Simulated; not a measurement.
# CuSiO3: the cost of one run

Method: DFT PBE, scalar-relativistic, plane waves, PAW.

The runs add the D3(BJ) dispersion term to the functional named.

### Step 1. Starting point

Symmetry: Pmma, No. 51, orthorhombic system. Conventional cell: a = 8.626 Å, b = 2.850 Å, c = 4.733 Å, α = 90.00°, β = 90.00°, γ = 90.00°. Si (site symmetry mm2) has 4 O at 1.63 to 1.67 Å as nearest neighbours. Cu (site symmetry 2/m) is surrounded by 4 O at 1.93 Å. O (site symmetry m) has 1 Si at 1.63 Å and 2 Cu at 1.93 Å as nearest neighbours. Around O (site symmetry mm2) lie 2 Si at 1.67 Å.

Coordinates:

```cif
data_structure
_symmetry_space_group_name_H-M 'P 1'
_symmetry_Int_Tables_number 1
_cell_length_a 8.6260
_cell_length_b 2.8501
_cell_length_c 4.7327
_cell_angle_alpha 90.000
_cell_angle_beta 90.000
_cell_angle_gamma 90.000
_cell_volume 116.35
loop_
_atom_site_label
_atom_site_type_symbol
_atom_site_fract_x
_atom_site_fract_y
_atom_site_fract_z
_atom_site_occupancy
Si1 Si 0.75000 0.50000 0.90537 1
Si2 Si 0.25000 0.50000 0.09463 1
Cu1 Cu 0.50000 0.00000 0.50000 1
Cu2 Cu 0.00000 0.00000 0.50000 1
O1 O 0.59256 0.50000 0.71524 1
O2 O 0.40744 0.50000 0.28476 1
O3 O 0.90744 0.50000 0.71524 1
O4 O 0.09256 0.50000 0.28476 1
O5 O 0.25000 0.00000 0.90910 1
O6 O 0.75000 0.00000 0.09090 1
```

This cell comes from an earlier session at PBE: 11.635 Å³/atom at -0.01 GPa, on a 4×8×6 mesh.

### Step 2. Antiferromagnetic, in the cell as typed

input.yaml

```yaml
crystal:
  lattice:
    - [8.6260072746, 0.0, 0.0]
    - [0.0, 2.8500598077, 0.0]
    - [0.0, 0.0, 4.7326895136]
  atoms:
    - { symbol: Si, position: [0.75, 0.5, 0.9053671251] }
    - { symbol: Si, position: [0.25, 0.5, 0.0946328749] }
    - { symbol: Cu, position: [0.5, 0.0, 0.5], spin: 1.0 }
    - { symbol: Cu, position: [0.0, 0.0, 0.5], spin: -1.0 }
    - { symbol: O, position: [0.5925602238, 0.5, 0.7152438255] }
    - { symbol: O, position: [0.4074397762, 0.5, 0.2847561745] }
    - { symbol: O, position: [0.9074397762, 0.5, 0.7152438255] }
    - { symbol: O, position: [0.0925602238, 0.5, 0.2847561745] }
    - { symbol: O, position: [0.25, 0.0, 0.9090956232] }
    - { symbol: O, position: [0.75, 0.0, 0.0909043768] }
basis:
  ecutwfc: 420
  ecutrho_ratio: 4
kpoints:
  mp_grid: { grid: [4, 8, 6] }
hamiltonian:
  xc: pbe
  dispersion: d3bj
scf:
  occupations: { method: gaussian, width: 0.05 }
  lower_state_search: "off"
output:
  forces: true
  stress: true
  eigenvalues: true
  populations: true
magnetization:
  spin_polarized: true
```

Run with:

```console
$ dft run input.yaml --threads 4 --pin off --max-ram 10240MiB --backend cpu --events-out ev --progress --plain --runs-dir out
```

What time and memory should one allow on 4 threads of Intel Xeon Platinum 8488C (Sapphire Rapids), shared host?

About 15 s, with a peak of 0.93 GiB.
